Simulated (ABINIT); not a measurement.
YSi:

```
Y Si
1.0
     2.14330   -5.28377    0.00000
     2.14330    5.28377    0.00000
     0.00000    0.00000    3.83365
Y Si
2 2
Direct
  0.85937 0.14063 0.25000
  0.14063 0.85937 0.75000
  0.57552 0.42448 0.25000
  0.42448 0.57552 0.75000
```

The cell is a database's computed one.

Base run:

- Program: ABINIT 10.8.3 (patched build)
- Functional: PW91
- Potentials or basis: JTH PAW PBE v2.0
- Cutoff: 435 eV
- k mesh: 7 × 7 × 7
- Occupations: fermi-dirac, width 0.05 eV
- Spin: no spin polarisation

Its results: band gap on the k mesh none (metal or under the smearing width); pressure -0.1 GPa; largest force 0.081 eV/Å.

**Question.** The run is repeated on the same cell with these changes: functional from PW91 to RPBE. What comes out?

**Answer.** Band gap on the k mesh none (metal or under the smearing width); pressure 1.8 GPa; largest force 0.042 eV/Å.

RPBE binds less tightly than PW91, so the same cell stands under more pressure.

Caveats: the PAW data sets were made with another functional, which shifts forces and pressure a little.

Wall time of the runs with 4 atoms in the input: RPBE band structure, 7.5 min; PW91 band structure, 8.6 min. They ran on one thread of Arm Neoverse V1. Launch command: `abinit run.abi > log 2>&1`. Each time covers all that its run computed. The hosts were shared, so the times are rough.
